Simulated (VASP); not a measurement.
The system is B2O3.

```
B O
1.0
     3.90865   -2.30922    0.00000
     3.90865    2.30922    0.00000
     0.00000    0.00000    4.13343
B O
4 6
Cartesian
  1.2899 0.7364 2.3469
  6.5274 -0.7364 0.2802
  1.2899 -0.7364 0.2802
  6.5274 0.7364 2.3469
  3.9087 -1.1772 2.0675
  3.9087 1.1772 0.0008
  6.1821 -0.6018 1.7295
  1.6352 0.6018 3.7962
  6.1821 0.6018 3.7962
  1.6352 -0.6018 1.7295
```

The cell is a database's computed one.

```yaml
Program: VASP 6.6.1
Task: relaxation of cell and atoms
Functional: LDA
Potentials_or_basis: VASP PAW LDA potentials, release 64 (B, O)
Cutoff: 600 eV
k_mesh: 6 × 6 × 6
Occupations: gaussian, width 0.02 eV
Spin: no spin polarisation
```

At the start: pressure -5.8 GPa; volume 7.46 Å³/atom.

Problem. Where does the relaxation end?

Solution. Over 18 steps the energy falls by 3.0 meV/atom and the volume is 7.30 Å³/atom (-2.2 %); space group Cmc2_1 (No. 36, to 0.05 Å).

The path:
```tsv
step	energy change (eV)	largest force (eV/Å)	pressure (GPa)	volume (Å³)
1	0.0000	0.1825	-5.79	74.62
2	0.0001	0.4013	6.21	71.74
3	-0.0282	0.1317	-0.02	73.16
4	-0.0265	0.2846	-0.10	73.01
5	-0.0294	0.0350	-0.06	73.10
6	-0.0296	0.0260	-0.01	73.07
7	-0.0296	0.0191	-0.02	73.07
8	-0.0297	0.0135	-0.02	73.06
9	-0.0297	0.0130	-0.02	73.05
10	-0.0298	0.0108	-0.02	73.03
11	-0.0298	0.0147	-0.02	73.02
12	-0.0298	0.0228	-0.02	72.98
13	-0.0298	0.0185	-0.02	73.00
14	-0.0299	0.0096	-0.02	72.98
15	-0.0299	0.0111	-0.02	72.97
16	-0.0299	0.0108	0.03	72.95
17	-0.0299	0.0052	0.02	72.96
18	-0.0299	0.0042	-0.01	72.95
```

Final structure:
```yaml
crystal:
  lattice:
    - [3.88749, -2.28903, 0.00000]
    - [3.88749, 2.28903, 0.00000]
    - [0.00000, 0.00000, 4.09922]
  atoms:
    - { symbol: B, position: [0.00544, 0.32495, 0.56761] }
    - { symbol: B, position: [0.99456, 0.67505, 0.06761] }
    - { symbol: B, position: [0.32495, 0.00544, 0.06761] }
    - { symbol: B, position: [0.67505, 0.99456, 0.56761] }
    - { symbol: O, position: [0.75396, 0.24604, 0.49942] }
    - { symbol: O, position: [0.24604, 0.75396, 0.99942] }
    - { symbol: O, position: [0.92127, 0.66069, 0.41898] }
    - { symbol: O, position: [0.07873, 0.33931, 0.91898] }
    - { symbol: O, position: [0.66069, 0.92127, 0.91898] }
    - { symbol: O, position: [0.33931, 0.07873, 0.41898] }
```

Time and hardware: the LDA cell relaxation behind this (10 atoms in its input) needed 15 min (wall time) on one MPI rank of AMD EPYC 7R13 (Zen 3). Command: `mpirun -np 1 vasp_std > vasp.out`. The host was shared with other jobs, which can slow a run.
